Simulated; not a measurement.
# CaSe (Fm-3m): gap, valleys and masses

```xyz
2
Lattice="0.0000 2.9674 2.9674 2.9674 0.0000 2.9674 2.9674 2.9674 0.0000" Properties=species:S:1:pos:R:3 pbc="T T T"
Ca    0.0000    0.0000    0.0000
Se    2.9674    2.9674    2.9674
```

Conventional cell: a = 5.935 Å, b = 5.935 Å, c = 5.935 Å, α = 90.00°, β = 90.00°, γ = 90.00°. Ca (atom 1) has 6 Se at 2.97 Å as nearest neighbours. Around Se (atom 2) lie 6 Ca at 2.97 Å.

Unless marked otherwise, the numbers come from r²SCAN, all-electron LAPW, scalar-relativistic. k mesh 6×6×6, fixed occupations, basis error target 1 meV/atom. The cell was relaxed by PAW under this functional.

Extrema are searched on a 12×12×12 mesh and refined by Newton steps; masses come from band slopes 0.005 Å⁻¹ away, 1/m* = (1/ħ²) d²E/dk², negative for holes (the finite step makes the lightest masses up to about 3 % heavy). k is in units of the reciprocal vectors.

Question: Where are the band edges, and is the gap direct?

Answer: The valence maximum lies at Gamma (0.000, 0.000, 0.000) and the conduction minimum at X (0.000, -0.500, -0.500), so the generalised Kohn-Sham gap of 2.518 eV is indirect; the least direct gap on the mesh is 3.459 eV.

Question: What are the electron masses at the edge?

Answer: The principal masses are 0.291, 0.291, 1.38 mₑ. One valley has a density-of-states mass (m₁m₂m₃)^(1/3) = 0.49; 3 valleys give N^(2/3) times that, 1.02; the direction-averaged conductivity mass 3/Σ(1/mᵢ) is 0.396 mₑ.

Question: Several bands lie at or near the hole edge, or its surface isn't an ellipsoid. What are the masses by direction?

Answer: 

```json
{"direction": "100", "branch from the edge": "1", "its level at the point (eV from the edge)": "0.000", "m*/mₑ": "-1"}
{"direction": "100", "branch from the edge": "2", "its level at the point (eV from the edge)": "0.000", "m*/mₑ": "-1"}
{"direction": "100", "branch from the edge": "3", "its level at the point (eV from the edge)": "0.000", "m*/mₑ": "-0.198"}
{"direction": "110", "branch from the edge": "1", "its level at the point (eV from the edge)": "0.000", "m*/mₑ": "-1"}
{"direction": "110", "branch from the edge": "2", "its level at the point (eV from the edge)": "0.000", "m*/mₑ": "-0.702"}
{"direction": "110", "branch from the edge": "3", "its level at the point (eV from the edge)": "0.000", "m*/mₑ": "-0.216"}
{"direction": "111", "branch from the edge": "1", "its level at the point (eV from the edge)": "0.000", "m*/mₑ": "-0.779"}
{"direction": "111", "branch from the edge": "2", "its level at the point (eV from the edge)": "0.000", "m*/mₑ": "-0.779"}
{"direction": "111", "branch from the edge": "3", "its level at the point (eV from the edge)": "0.000", "m*/mₑ": "-0.223"}
{"direction": "11-2", "branch from the edge": "1", "its level at the point (eV from the edge)": "0.000", "m*/mₑ": "-0.876"}
{"direction": "11-2", "branch from the edge": "2", "its level at the point (eV from the edge)": "0.000", "m*/mₑ": "-0.787"}
{"direction": "11-2", "branch from the edge": "3", "its level at the point (eV from the edge)": "0.000", "m*/mₑ": "-0.215"}
```

Question: Along the Cartesian direction 11-2 the conduction slope is 0.1135 eV·Å one step out. What is it four steps out, and what does that say?

Answer: 0.453 eV·Å, 3.990 times the first; a parabola would give 4, so the band is nearly parabolic here.

Question: What electronic dielectric constant and refractive index follow from the same bands (independent particles)?

Answer: ε∞ = (5.30, 5.30, 5.30), so n ≈ √ε∞ = 2.30 (mean over directions) well under the gap and the normal reflectivity is ((n − 1)/(n + 1))² = 0.155. Local fields, left out here, lower ε∞ by several per cent.

Question: What gap does PAW give in the same cell?

Answer: 2.517 eV, -1 meV from the LAPW value.

Question: Cells strained by ±0.5 % (all lengths, zz alone, equal engineering shears γ in yz, zx, xy; ions relaxed) give deformation potentials. How do the edge levels move, in eV per unit strain against the centre of the top valence set?

Answer: 

| point | k | side | bands | level (eV) | d/dlnV | d/dε_zz | d/dγ | split/ε_zz | split/γ |
| --- | --- | --- | --- | --- | --- | --- | --- | --- | --- |
| Gamma | 0.00 0.00 0.00 | valence | 3 | 0.000 | 0.00 | 0.00 | 0.00* | 0.42 | 8.77 |
| X | 0.00 -0.50 -0.50 | valence | 2 | -0.941 | 0.96 | -0.25 | 0.00* | 2.32 | 8.20 |
| X | 0.00 -0.50 -0.50 | conduction | 1 | 2.518 | 2.30 | 2.10 | 0.00* | – | – |
| X | -0.50 -0.50 0.00 | valence | 2 | -0.941 | 0.96 | 3.38 | 0.00* | 0.00 | 8.20 |
| X | -0.50 -0.50 0.00 | conduction | 1 | 2.518 | 2.30 | 2.72 | 0.00* | – | – |
| L | -0.50 0.00 0.00 | valence | 2 | -1.165 | 2.09 | 2.09 | -1.86 | 0.41 | 7.29 |
| L | -0.50 0.00 0.00 | conduction | 1 | 5.104 | -1.84 | -1.84 | -1.87 | – | – |
| L | -0.50 -0.50 -0.50 | valence | 2 | -1.165 | 2.09 | 2.09 | 5.57 | 0.41 | 0.00 |
| L | -0.50 -0.50 -0.50 | conduction | 1 | 5.104 | -1.84 | -1.84 | 5.62 | – | – |

For the triplet at Γ the single level moves against the pair by 3bε_zz and by 3√3 d (γ/2), so b = -0.14 eV and d = -3.38 eV.

Sets with another level within 0.15 eV are left out, since it mixes in under strain; the reference set stays in any case. Entries marked * vanish by symmetry to first order; what they show is the residue of the finite step. These cells use a basis error target of 0.5 meV/atom.

Caveats: no spin-orbit coupling on heavy atoms; semilocal gaps are low, and what follows the gap (onsets, screening, light masses) shifts with it; without spin-orbit coupling, bands that meet at the valence top are not the light and heavy holes of experiment; the frozen-core PAW files of the compared runs were fitted under PBE, their cores solved anew for this functional.

Run times: 12 timed runs behind this (inputs of 2 atoms) took 4.2 to 56 s of wall time each (median 8.9 s), on one thread of Arm Neoverse V2. Among them: r2SCAN band structure, 56 s. Launch command: `dft run input.yaml --threads 1 --pin off --max-ram 3072MiB --backend cpu --events-out ev --progress --plain --runs-dir out`. The hosts were shared, so the times are rough. The program was a development build.
